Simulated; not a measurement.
Calculated gradients around a point defect for SiO2 with vanadium replacing Si

Defect: vanadium replacing Si, cell charge +1, 24 atoms; a supercell of SiO2 (cristobalite type, P4_12_12) built from a structure deposited in the COD, with the ions relaxed around the defect (PBE).

Space group C2 (No. 5); a = 15.6069, b = 7.0456, c = 7.0456 Å, β = 116.84°.

| site | Wyckoff | site symmetry | x | y | z |
| --- | --- | --- | --- | --- | --- |
| V | 2a | 2 | 0.0000 | 0.3082 | 0.0000 |
| Si2 | 2b | 2 | 0.5000 | 0.3107 | 0.5000 |
| Si3 | 4c | 1 | 0.3693 | 0.0094 | 0.5491 |
| Si4 | 4c | 1 | 0.3733 | 0.4869 | 0.0760 |
| Si5 | 4c | 1 | 0.7500 | 0.6919 | 0.7491 |
| O9 | 4c | 1 | 0.9041 | 0.1704 | 0.9678 |
| O10 | 4c | 1 | 0.4058 | 0.1834 | 0.4553 |
| O11 | 4c | 1 | 0.7800 | 0.5666 | 0.5945 |
| O12 | 4c | 1 | 0.2824 | 0.5491 | 0.1135 |
| O13 | 4c | 1 | 0.6592 | 0.8288 | 0.6091 |
| O14 | 4c | 1 | 0.1560 | 0.8129 | 0.0908 |
| O15 | 4c | 1 | 0.5293 | 0.4436 | 0.7090 |
| O16 | 4c | 1 | 0.5364 | 0.9477 | 0.2226 |

One atom of each set is listed; the run and its k-mesh use a cell of 24 atoms with edges of 8.56, 8.56, 7.05 Å.

Level of theory: DFT, PBE, plane waves and PAW, scalar-relativistic, 420 eV cutoff, Γ-centred 3×3×3 k-points, Fermi–Dirac smearing 0.01 eV, cell charge +1.

Conventions: |V_zz| ≥ |V_yy| ≥ |V_xx|, η = (V_xx − V_yy)/V_zz, C_Q = eQV_zz/h.

Moments used: Q(51V) = -52.00 mb; Q(17O) = -25.58 mb. A dash for C_Q marks nuclei without such a moment.

The last gradient column comes from a run on the pure host: its own cell of 12 atoms at the same lattice, PBE, 6×6×4 k-points, ions relaxed with PBE. Small differences can come from the two k-meshes.

Problem. List the sites by distance from the defect with their parameters.

Solution. The run is not spin-polarised.

| site | atoms alike | distance (Å) | V_zz (10²¹ V/m²) | η | C_Q (MHz) | V_zz (η) in the pure host |
| --- | --- | --- | --- | --- | --- | --- |
| V | 1 | 0.00 | 0.98 | 0.62 | -1.24 | Si -0.38 (0.74) |
| O9 | 2 | 1.71 | 5.73 | 0.27 | -3.54 | 9.50 (0.18) |
| O16 | 2 | 1.72 | 6.18 | 0.19 | -3.82 | 9.50 (0.18) |
| Si4 | 2 | 3.21 | 2.48 | 0.23 | – | -0.38 (0.74) |
| Si3 | 2 | 3.23 | 2.67 | 0.29 | – | -0.38 (0.74) |
| O15 | 2 | 3.44 | 8.97 | 0.29 | -5.55 | 9.50 (0.18) |
| O10 | 2 | 4.33 | 9.29 | 0.25 | -5.74 | 9.50 (0.18) |
| Si2 | 1 | 4.97 | -0.77 | 0.43 | – | -0.38 (0.74) |

The nearest sites are listed, then the nearest (where missing) and the farthest of each element: 8 of 13 sites, with |V_zz| up to 9.47 on the others.

Against the pure host, among the host's own atoms, the gradient tensor moves most on O9 at 1.71 Å, by 3.85 along its most changed direction (V_zz from 9.50 to 5.73); on Si2, the farthest listed (4.97 Å), it moves by 0.39. On Si4 and Si3 the largest value lies along another axis than in the host, so the two V_zz can't be compared directly.

The impurity has 4 O at 1.71–1.72 Å.

The defect repeats with the cell of 24 atoms, so it feels its images. Si2 lies about as near to a second image as to the first, so V_zz and η there (zeros too) aren't those beside a lone defect. The relaxation keeps the site symmetry 2 of the start, so the impurity can move only along its axis; a start off the site could end lower. A uniform background compensates the cell's charge.

Run times: of two timed runs behind this (inputs of 12 to 24 atoms), the shorter took 83 s of wall time and the longer 3.8 min, on one thread of Arm Neoverse V2. Launch command: `dft run input.yaml --threads 1 --pin off --max-ram 3072MiB --backend cpu --events-out ev --progress --plain --runs-dir out`. The machines were shared with other jobs. The program was a development build.
